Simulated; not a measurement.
Set up this calculation, as the native input.

| Property | Result |
| --- | --- |
| Task | band structure |
| Functional | LDA |
| Potentials or basis | built-in PAW |
| Cutoff | 420 eV (not typed: the program's choice for these potentials) |
| k mesh | 8 × 8 × 4 |
| Occupations | fermi-dirac, width 0.05 eV |
| Spin | no spin polarisation |
| Path | [["G", "M", "K", "G", "A", "L", "H", "A"], ["L", "M"], ["K", "H"]] |
| Points for each segment of the path | 14 |

Crystal: GaAs.

```
CELL_PARAMETERS angstrom
3.99359 0.00000 0.00000
-1.99680 3.45855 0.00000
0.00000 0.00000 6.58611
ATOMIC_POSITIONS crystal
As 0.66667 0.33333 0.87402
As 0.33333 0.66667 0.37402
Ga 0.66667 0.33333 0.49998
Ga 0.33333 0.66667 0.99998
```

Measurements of this composition are mostly on another form, of space group No. 216.

The input as run:

input.yaml

```yaml
crystal:
  lattice:
    - [3.9935904432, 0.0, 0.0]
    - [-1.9967952216, 3.4585507761, 0.0]
    - [0.0, 0.0, 6.58610919]
  atoms:
    - { symbol: As, position: [0.6666666667, 0.3333333333, 0.8740159] }
    - { symbol: As, position: [0.3333333333, 0.6666666667, 0.3740159] }
    - { symbol: Ga, position: [0.6666666667, 0.3333333333, 0.4999841] }
    - { symbol: Ga, position: [0.3333333333, 0.6666666667, 0.9999841] }
hamiltonian:
  xc: lda
  pseudopotentials: { kind: paw }
kpoints:
  mp_grid: { grid: [8, 8, 4] }
  band_path:
    path:
      - [[0.0, 0.0, 0.0], [0.5, 0.0, 0.0], [0.3333333333, 0.3333333333, 0.0], [0.0, 0.0, 0.0], [0.0, 0.0, 0.5], [0.5, 0.0, 0.5], [0.3333333333, 0.3333333333, 0.5], [0.0, 0.0, 0.5]]
      - [[0.5, 0.0, 0.5], [0.5, 0.0, 0.0]]
      - [[0.3333333333, 0.3333333333, 0.0], [0.3333333333, 0.3333333333, 0.5]]
    npoints: 14
scf:
  occupations: { method: fermi_dirac, width: 0.05 }
  n_extra_bands: 10
output:
  forces: true
  stress: true
  eigenvalues: true
  fatbands: false
```

Potentials or basis: built-in PAW.

Command:

```bash
$ dft run input.yaml --threads 2 --pin off --max-ram 5632MiB --backend cpu --events-out ev --progress --plain --runs-dir out
```

Results of the run:

* Pressure: -2.4 GPa
* Band gap on the k mesh: 0.24 eV, direct
* Band gap along the path: 0.24 eV, direct

Caveat: the PAW data sets come from PBE, with cores solved anew for the run's functional, which leaves a small shift of forces and pressure.

It took 16 s on 2 threads of Intel(R) Xeon(R) Processor @ 2.50GHz (Skylake/Cascade Lake), with other jobs on the host, peak memory 0.5 GiB.
